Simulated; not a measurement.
**Structure relaxation of Sr2InPt2**

All numbers below come from DFT PBEsol, scalar-relativistic, plane waves, PAW.

The start is a database structure of Sr2InPt2, space group C2/c (No. 15).

Input of the last, converged step (default PAW datasets):

```yaml
crystal:
  lattice:
    - [5.134, -2.995, 0.0]
    - [5.134, 2.995, 0.0]
    - [-1.89176, 0.0, 8.08462]
  atoms:
    - { symbol: Sr, position: [0.21062, 0.49302, 0.35222] }
    - { symbol: Sr, position: [0.50698, 0.78938, 0.14778] }
    - { symbol: Sr, position: [0.78938, 0.50698, 0.64778] }
    - { symbol: Sr, position: [0.49302, 0.21062, 0.85222] }
    - { symbol: In, position: [0.8688, 0.1312, 0.25] }
    - { symbol: In, position: [0.1312, 0.8688, 0.75] }
    - { symbol: Pt, position: [0.99836, 0.27382, 0.00256] }
    - { symbol: Pt, position: [0.72618, 0.00164, 0.49744] }
    - { symbol: Pt, position: [0.00164, 0.72618, 0.99744] }
    - { symbol: Pt, position: [0.27382, 0.99836, 0.50256] }
basis:
  ecutwfc: 420
kpoints:
  mp_grid: { grid: [8, 8, 6] }
hamiltonian:
  xc: pbesol
scf:
  occupations: { method: gaussian, width: 0.1 }
output:
  forces: true
  stress: true
  eigenvalues: true
  write_density: true
  write_potential: true
  elf: true
  volumetric_format: npy
relax:
  adjacent_minimum: "off"
  f_tol: 0.01
  max_steps: 80
  cell: { stress_tol: 0.05 }
```

Launched as:

```bash
dft run input.yaml --threads 1 --pin off --max-ram 2560MiB --backend cpu --events-out ev --progress --plain --runs-dir out
```

The run took 15 min on 1 thread of Arm Neoverse V1, on a shared host, peak memory 1.6 GiB.

End of the output:

```
SCF converged after 5 iterations
Free energy (F): -74562.889466 eV
Harris-Foulkes:  -74562.889466 eV  (|F-HF|=2.91e-11)
Internal energy: -74562.870362 eV  (E = F + TS)
E sigma→0 (E₀):  -74562.879914 eV
Entropy (-TS):   -0.019104 eV (-1.910 meV/atom)
Fermi energy:    12.506246 eV
--- Per-component energies (eV) ---
  E_band       = -1455.132059
  E_kinetic    = 4032.187179
  E_local      = -14741.439786  (includes V_loc(G=0)·N_el)
  E_nonlocal   = 2363.967773
  E_hartree    = 5447.002843
  E_xc         = -2159.645450
  E_vxc        = -2061.540404  (∫ρ·V_xc dr)
  E_paw        = -56013.399547  (= ΣΔE_a)
  E_vpaw       = -1942.313848  (= ΣTr[D̂ρ^β])
  E_aug_tail   = 0.000770  (compensation charges beyond the density's cutoff)
  E_ewald      = -13493.701263
  E_core_change = 2.157119  (= ΣΔE_core)
  E_smearing   = -0.019104  (= −TS)
  E_closure    =  0.000000  (closes the sum)
  Σ components = -74562.889466   (vs F -74562.889466, Δ=0.00e0)
--- Forces (eV/Å), atoms counted from 1 ---
  atom   1  Sr     0.00112512     0.00503419     0.00156625
  atom   2  Sr    -0.00112512     0.00503419    -0.00156625
  atom   3  Sr    -0.00112512    -0.00503419    -0.00156625
  atom   4  Sr     0.00112512    -0.00503419     0.00156625
  atom   5  In     0.00000000     0.00066712     0.00000000
  atom   6  In     0.00000000    -0.00066712     0.00000000
  atom   7  Pt    -0.00176525     0.00038816    -0.00164303
  atom   8  Pt     0.00176525     0.00038816     0.00164303
  atom   9  Pt     0.00176525    -0.00038816     0.00164303
  atom  10  Pt    -0.00176525    -0.00038816    -0.00164303
  max |Σ_I F_I| component: 1.39e-17 eV/Å
--- Stress (GPa, compression-positive) ---
        0.001721       0.000000      -0.014024
        0.000000      -0.019937       0.000000
       -0.014024       0.000000       0.003932
  P = ⅓ Tr σ = -0.0048 GPa (-0.048 kbar)
--- Relaxed structure (4 steps of the walk, 4 accepted, 1 SCFs on fresh bases) ---
  F+E_penalty+E_count = -74562.88946564 eV   max|allowed force component| = 5.034e-3 eV/Å   (the final SCF, on the basis selected at the relaxed cell)
  cell:  # Å, volume = 244.6870 Å³
    - [5.108218, -2.973571, -0.009263]
    - [5.108218, 2.973571, -0.009263]
    - [-1.896846, 0.000000, 8.057838]
  atoms:
    - { symbol: Sr, position: [0.209715, 0.494947, 0.353009] }
    - { symbol: Sr, position: [0.505053, 0.790285, 0.146991] }
    - { symbol: Sr, position: [0.790285, 0.505053, 0.646991] }
    - { symbol: Sr, position: [0.494947, 0.209715, 0.853009] }
    - { symbol: In, position: [0.865894, 0.134106, 0.250000] }
    - { symbol: In, position: [0.134106, 0.865894, 0.750000] }
    - { symbol: Pt, position: [0.999044, 0.275486, 0.002567] }
    - { symbol: Pt, position: [0.724514, 0.000956, 0.497433] }
    - { symbol: Pt, position: [0.000956, 0.724514, 0.997433] }
    - { symbol: Pt, position: [0.275486, 0.999044, 0.502567] }
```

Total energies depend on the potentials used, so only differences within one code and one set of settings carry meaning.

The result has space group C2/c (No. 15). Sr is coordinated by 6 Pt at 3.17–3.24 Å, 4 In at 3.48–3.57 Å and 5 Sr at 3.78–3.81 Å (next Sr at 4.47 Å); In is coordinated by 4 Pt at 2.74–2.76 Å; Pt has 1 Pt at 2.67 Å, 2 In at 2.74–2.76 Å, 6 Sr at 3.17–3.24 Å and 1 Pt at 3.24 Å.

Against the elements it lies at -0.79 eV/atom. The zero of energy is the elements' standard structures at the same level; no fitted shifts are applied.

For metals, differences of a few meV/atom aren't resolved. Spin–orbit coupling is left out.

Symmetry constrained the relaxation, so the result can be a saddle point.